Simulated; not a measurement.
## Does relaxation matter for the field gradients of CsGeBiS₄?

Start: a refined structure from the COD, taken as it stands.

Space group P2_1/c (No. 14); a = 6.5474, b = 6.9282, c = 18.8875 Å, β = 110.17°.

```csv
site,Wyckoff,site symmetry,x,y,z
Cs,4e,1,0.2272,0.2452,0.4649
Ge,4e,1,0.1244,0.2813,0.1595
Bi,4e,1,0.6788,0.1867,0.2224
S13,4e,1,0.1519,0.3377,0.2790
S17,4e,1,0.3047,0.0183,0.1480
S21,4e,1,0.2991,0.5276,0.1351
S25,4e,1,0.7788,0.2455,0.0910
```

One atom of each set is listed.

Method: Kohn–Sham DFT, PBE, plane waves and PAW, scalar-relativistic, 420 eV cutoff, Γ-centred 5×4×2 k-points, Fermi–Dirac smearing 0.02 eV.

The largest force at the start is 0.43 eV/Å. Relaxing the ions at fixed cell moves them by 0.189 Å at most (atom 12, Bi) and 0.114 Å rms.

```csv
site,moved (Å),first shell before,first shell after,V_zz before (10²¹ V/m²),η before
Cs,0.099,8 S at 3.43–3.89 Å; also 2 S at 4.37–4.42 Å,8 S at 3.42–3.81 Å; also 1 S at 4.27 Å,5.14,0.06
Ge,0.057,4 S at 2.19–2.24 Å,4 S at 2.22–2.25 Å,-3.38,0.69
Bi,0.189,7 S at 2.64–3.41 Å,7 S at 2.76–3.17 Å,-12.51,0.29
S13,0.093,1 Ge at 2.24 Å; also 1 Bi at 2.66 Å,1 Ge at 2.25 Å,-12.04,0.64
S17,0.064,"1 Ge at 2.22 Å, 1 Bi at 2.64 Å, angle 91°",1 Ge at 2.24 Å; also 1 Bi at 2.76 Å,-11.42,0.70
S21,0.153,1 Ge at 2.19 Å,1 Ge at 2.22 Å,11.80,0.48
S25,0.078,1 Ge at 2.20 Å,1 Ge at 2.22 Å,-12.87,1.00
```

(1) What are V_zz and η after the relaxation?

Answers

(1) 

```
site  V_zz after  η after  change of V_zz
  Cs        5.48     0.16           +0.34
  Ge        2.36     0.97               –
  Bi       10.74     0.31               –
 S13      -10.64     0.83           +1.40
 S17       10.47     0.79               –
 S21       10.98     0.19           -0.82
 S25      -13.00     0.99           -0.13
```

The largest change of V_zz along a kept axis is on S13, from -12.04 to -10.64. The whole tensor moves most on Bi, by 10.52 along its most changed direction. In per cent, |V_zz| changes by +7 on Cs, -12 to +1 on S (all sites that start above 0.5, bar those whose gradient vanishes or changes sign or whose main axis turns by over 40°). Where |V_zz| stays above 0.1 and the axes keep their order, η moves most on S21, from 0.48 to 0.19. On Bi, S17, Ge the largest principal value lies along another axis in the second run, so the two V_zz can't be compared directly.

Spin–orbit coupling is left out, which by the program's warning shifts gradients at and beside heavy atoms such as Bi by some per cent, and by up to a factor of two.

Run times: of two timed runs behind this (inputs of 28 atoms), the shorter took 38 s of wall time and the longer 2.4 min, on 4 threads of Intel Xeon Platinum 8559C (Emerald Rapids). Launch command: `dft run input.yaml --threads 4 --pin off --max-ram 8192MiB --backend cpu --events-out ev --progress --plain --runs-dir out`. The hosts were shared, so the times are rough. The program was a development build.
